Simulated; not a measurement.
W: the effect of functional

Crystal: W.

```
W
1.0
     0.00000    2.06981    2.06981
     2.06981    0.00000    2.06981
     2.06981    2.06981    0.00000
W
1
Direct
  0.00000 0.00000 0.00000
```

This isn't the form of W at room conditions, which is bcc.

The cell isn't the ideal one: volume scaled by 1.06.

Alike in all runs:

| Item | Value |
| --- | --- |
| Program | unnamed code |
| Task | single point |
| Potentials or basis | all-electron LAPW, scalar-relativistic |
| Cutoff | 240 eV (chosen from the basis error) |
| Basis error allowed | 0.001 eV/atom |
| k mesh | 11 × 11 × 11 |
| Occupations | fermi-dirac, width 0.05 eV |
| Spin | no spin polarisation |

| functional | pressure (GPa) |
| --- | --- |
| LDA | -30.0 |
| PBEsol | -25.6 |
| r2SCAN | ? |

Problem. What does the run with functional r2SCAN give?

Solution. Pressure -22.6 GPa.

Wall time of the runs: PBEsol single point, 6 s; LDA single point, 6.9 s; r2SCAN single point, 8.4 s. They ran on one thread of Arm Neoverse V2. The times give a sense of scale, and aren't a controlled comparison. The hosts were shared with other jobs. The program was a development build.
